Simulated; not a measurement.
Density of states of Al₂InN₃ (Cmc2_1, a = 9.757 Å, b = 5.611 Å, c = 5.207 Å, α = 90.00°, β = 90.00°, γ = 90.00°), in states per eV and primitive cell, averaged over bins of 0.4 eV. Theory: DFT PBEsol, scalar-relativistic, plane waves, PAW.

Plane waves to 420 eV, a k mesh through Γ of 6×6×6 on the computed 12-atom cell and Gaussian smearing (0.02 eV); no spin polarisation.

The cell is relaxed at this level. The states (both spins) are summed by tetrahedra on a 9×9×9 mesh at the self-consistent density. Energies are bin centres; the table starts no lower than −8 eV and ends at 6 eV, or lower where the solved bands end.

The gap is 2.25 eV at this level, with the zero inside it.

```tsv
E − E_F (eV)	total	N 2p	Al 3p	In 5p	In 5s
-6.65	1.42	0.79	0.20	0.08	0.17
-6.25	6.93	3.96	0.82	0.33	0.85
-5.85	7.17	4.29	0.72	0.33	0.69
-5.45	5.11	3.18	0.44	0.22	0.32
-5.05	4.13	2.60	0.40	0.22	0.17
-4.65	3.87	2.52	0.47	0.24	0.16
-4.25	4.72	3.19	0.57	0.30	0.18
-3.85	5.08	3.59	0.63	0.28	0.14
-3.45	6.07	4.48	0.76	0.33	0.12
-3.05	7.71	5.98	0.88	0.35	0.12
-2.65	8.31	6.69	0.80	0.39	0.09
-2.25	9.22	7.67	0.66	0.47	0.07
-1.85	11.14	9.60	0.50	0.59	0.04
-1.45	8.76	7.87	0.20	0.37	0.02
-1.05	0.36	0.34	0.00	0.01	0.00
-0.65	0.00	0.00	0.00	0.00	0.00
-0.25	0.00	0.00	0.00	0.00	0.00
0.15	0.00	0.00	0.00	0.00	0.00
0.55	0.00	0.00	0.00	0.00	0.00
0.95	0.00	0.00	0.00	0.00	0.00
1.35	0.05	0.01	0.00	0.00	0.01
1.75	0.18	0.05	0.01	0.01	0.04
2.15	0.37	0.11	0.03	0.03	0.08
2.55	0.72	0.23	0.07	0.07	0.15
2.95	2.31	0.66	0.29	0.27	0.52
3.35	1.85	0.42	0.31	0.29	0.38
3.75	4.36	1.05	0.64	0.52	1.20
4.15	2.42	0.33	0.62	0.65	0.11
4.55	5.65	0.88	1.42	1.48	0.33
4.95	5.45	1.03	1.45	1.25	0.32
5.35	4.11	0.79	1.12	1.00	0.15
5.75	2.42	0.49	0.59	0.64	0.12
```

The columns after the total are the main Löwdin projections on the occupied valence shells of the potentials; 3 others are left out. The rest of the total lies in those, in shells that are empty in the free atom, which aren't projected, and between the atoms.

Whether Al2InN3 exists in this form wasn't checked.

Cost: 1 run of about 5.8 core-minutes, on Intel Xeon Processor @ 2.50GHz (Skylake/Cascade Lake) (shared hosts).